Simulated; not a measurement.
Input and command of a plane-wave DFT calculation:

```yaml
crystal:
  lattice:
    - [4.1117493455, 0.0, 0.0]
    - [0.0, 4.1117493455, 0.0]
    - [0.0, 0.0, 5.9578364452]
  atoms:
    - { symbol: In, position: [0.0, 0.0, 0.5] }
    - { symbol: Ga, position: [0.5, 0.5, 0.0] }
    - { symbol: As, position: [0.5, 0.0, 0.769887118] }
    - { symbol: As, position: [0.0, 0.5, 0.230112882] }
basis:
  ecutwfc: 500
kpoints:
  mp_grid: { grid: [8, 8, 6] }
hamiltonian:
  xc: r2scan
scf:
  occupations: { method: gaussian, width: 0.01 }
output:
  forces: true
  stress: true
  eigenvalues: true
relax:
  adjacent_minimum: "off"
  f_tol: 0.008
  max_steps: 40
  cell: { stress_tol: 0.015, fix: [a, b, gamma] }
```

```bash
dft run input.yaml --threads 1 --pin off --max-ram 2560MiB --backend cpu --events-out ev --progress --plain --runs-dir out
```

Processor: Intel(R) Xeon(R) Platinum 8488C (Sapphire Rapids), 1 thread, on a host shared with other jobs.

Problem. How long does it run, and how much memory does it take?

Solution. About 99 s on 1 thread of Intel(R) Xeon(R) Platinum 8488C (Sapphire Rapids), with other jobs on the host, peak memory 0.69 GiB. It solves 34 bands at 60 k points (the mesh reduced by symmetry) with about 2541 plane waves (on the last cell), in 23 SCF iterations over 4 ionic steps.
